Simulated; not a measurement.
(101) slab cut from the bulk of TiGe2, Fddd (No. 70); the slab's formula is TiGe2:

```
CELL_PARAMETERS angstrom
4.94003 0.00000 0.00000
0.00000 8.73253 0.00000
0.00000 0.00000 27.22074
ATOMIC_POSITIONS crystal
Ge 0.50602 0.00000 0.27553
Ge 0.00602 0.75000 0.27553
Ti 0.25533 0.50000 0.30217
Ti 0.75533 0.25000 0.30217
Ge 0.00463 0.00000 0.32881
Ge 0.50463 0.75000 0.32881
Ge 0.76135 0.50000 0.35466
Ge 0.26135 0.25000 0.35466
Ti 0.51066 0.00000 0.38130
Ti 0.01066 0.75000 0.38130
Ge 0.25996 0.50000 0.40794
Ge 0.75996 0.25000 0.40794
Ge 0.01668 0.00000 0.43379
Ge 0.51668 0.75000 0.43379
Ti 0.76599 0.50000 0.46043
Ti 0.26599 0.25000 0.46043
Ge 0.51529 0.00000 0.48707
Ge 0.01529 0.75000 0.48707
Ge 0.27201 0.50000 0.51293
Ge 0.77201 0.25000 0.51293
Ti 0.02131 0.00000 0.53957
Ti 0.52131 0.75000 0.53957
Ge 0.77062 0.50000 0.56621
Ge 0.27062 0.25000 0.56621
Ge 0.52734 0.00000 0.59206
Ge 0.02734 0.75000 0.59206
Ti 0.27664 0.50000 0.61870
Ti 0.77664 0.25000 0.61870
Ge 0.02595 0.00000 0.64534
Ge 0.52595 0.75000 0.64534
Ge 0.78267 0.50000 0.67119
Ge 0.28267 0.25000 0.67119
Ti 0.53197 0.00000 0.69783
Ti 0.03197 0.75000 0.69783
Ge 0.28128 0.50000 0.72447
Ge 0.78128 0.25000 0.72447
```

The calculation used DFT PBEsol, scalar-relativistic, plane waves, PAW. Settings: cutoff 420 eV, Γ-centred mesh 7×4×1 on the computed 36-atom cell, Gaussian smearing of 0.10 eV; no spin polarisation. The cell repeats along c with a dipole correction in the vacuum.

**Question.** What forces act on the atoms?

**Answer.**
```json
{"atom": "Ge1", "Fx (eV/Å)": "-0.044", "Fy (eV/Å)": "0.130", "Fz (eV/Å)": "0.400"}
{"atom": "Ge2", "Fx (eV/Å)": "-0.044", "Fy (eV/Å)": "-0.130", "Fz (eV/Å)": "0.400"}
{"atom": "Ti3", "Fx (eV/Å)": "-0.008", "Fy (eV/Å)": "-0.051", "Fz (eV/Å)": "1.003"}
{"atom": "Ti4", "Fx (eV/Å)": "-0.008", "Fy (eV/Å)": "0.051", "Fz (eV/Å)": "1.003"}
{"atom": "Ge5", "Fx (eV/Å)": "-0.100", "Fy (eV/Å)": "-0.214", "Fz (eV/Å)": "-0.388"}
{"atom": "Ge6", "Fx (eV/Å)": "-0.100", "Fy (eV/Å)": "0.214", "Fz (eV/Å)": "-0.388"}
{"atom": "Ge7", "Fx (eV/Å)": "0.081", "Fy (eV/Å)": "-0.050", "Fz (eV/Å)": "-1.068"}
{"atom": "Ge8", "Fx (eV/Å)": "0.081", "Fy (eV/Å)": "0.050", "Fz (eV/Å)": "-1.068"}
{"atom": "Ti9", "Fx (eV/Å)": "0.061", "Fy (eV/Å)": "-0.070", "Fz (eV/Å)": "0.129"}
{"atom": "Ti10", "Fx (eV/Å)": "0.061", "Fy (eV/Å)": "0.070", "Fz (eV/Å)": "0.129"}
{"atom": "Ge11", "Fx (eV/Å)": "0.005", "Fy (eV/Å)": "0.055", "Fz (eV/Å)": "-0.093"}
{"atom": "Ge12", "Fx (eV/Å)": "0.005", "Fy (eV/Å)": "-0.055", "Fz (eV/Å)": "-0.093"}
{"atom": "Ge13", "Fx (eV/Å)": "-0.029", "Fy (eV/Å)": "0.031", "Fz (eV/Å)": "-0.037"}
{"atom": "Ge14", "Fx (eV/Å)": "-0.029", "Fy (eV/Å)": "-0.031", "Fz (eV/Å)": "-0.037"}
{"atom": "Ti15", "Fx (eV/Å)": "0.033", "Fy (eV/Å)": "0.050", "Fz (eV/Å)": "-0.105"}
{"atom": "Ti16", "Fx (eV/Å)": "0.033", "Fy (eV/Å)": "-0.050", "Fz (eV/Å)": "-0.105"}
{"atom": "Ge17", "Fx (eV/Å)": "-0.008", "Fy (eV/Å)": "-0.003", "Fz (eV/Å)": "0.017"}
{"atom": "Ge18", "Fx (eV/Å)": "-0.008", "Fy (eV/Å)": "0.003", "Fz (eV/Å)": "0.017"}
{"atom": "Ge19", "Fx (eV/Å)": "0.008", "Fy (eV/Å)": "-0.003", "Fz (eV/Å)": "-0.017"}
{"atom": "Ge20", "Fx (eV/Å)": "0.008", "Fy (eV/Å)": "0.003", "Fz (eV/Å)": "-0.017"}
{"atom": "Ti21", "Fx (eV/Å)": "-0.033", "Fy (eV/Å)": "0.050", "Fz (eV/Å)": "0.105"}
{"atom": "Ti22", "Fx (eV/Å)": "-0.033", "Fy (eV/Å)": "-0.050", "Fz (eV/Å)": "0.105"}
{"atom": "Ge23", "Fx (eV/Å)": "0.029", "Fy (eV/Å)": "0.031", "Fz (eV/Å)": "0.037"}
{"atom": "Ge24", "Fx (eV/Å)": "0.029", "Fy (eV/Å)": "-0.031", "Fz (eV/Å)": "0.037"}
{"atom": "Ge25", "Fx (eV/Å)": "-0.005", "Fy (eV/Å)": "0.055", "Fz (eV/Å)": "0.093"}
{"atom": "Ge26", "Fx (eV/Å)": "-0.005", "Fy (eV/Å)": "-0.055", "Fz (eV/Å)": "0.093"}
{"atom": "Ti27", "Fx (eV/Å)": "-0.061", "Fy (eV/Å)": "-0.070", "Fz (eV/Å)": "-0.129"}
{"atom": "Ti28", "Fx (eV/Å)": "-0.061", "Fy (eV/Å)": "0.070", "Fz (eV/Å)": "-0.129"}
{"atom": "Ge29", "Fx (eV/Å)": "-0.081", "Fy (eV/Å)": "-0.050", "Fz (eV/Å)": "1.068"}
{"atom": "Ge30", "Fx (eV/Å)": "-0.081", "Fy (eV/Å)": "0.050", "Fz (eV/Å)": "1.068"}
{"atom": "Ge31", "Fx (eV/Å)": "0.100", "Fy (eV/Å)": "-0.214", "Fz (eV/Å)": "0.388"}
{"atom": "Ge32", "Fx (eV/Å)": "0.100", "Fy (eV/Å)": "0.214", "Fz (eV/Å)": "0.388"}
{"atom": "Ti33", "Fx (eV/Å)": "0.008", "Fy (eV/Å)": "-0.051", "Fz (eV/Å)": "-1.003"}
{"atom": "Ti34", "Fx (eV/Å)": "0.008", "Fy (eV/Å)": "0.051", "Fz (eV/Å)": "-1.003"}
{"atom": "Ge35", "Fx (eV/Å)": "0.044", "Fy (eV/Å)": "0.130", "Fz (eV/Å)": "-0.400"}
{"atom": "Ge36", "Fx (eV/Å)": "0.044", "Fy (eV/Å)": "-0.130", "Fz (eV/Å)": "-0.400"}
```

Cost: 1 run of about 11 core-minutes, on AMD EPYC 7R43 (Zen 3) (shared hosts).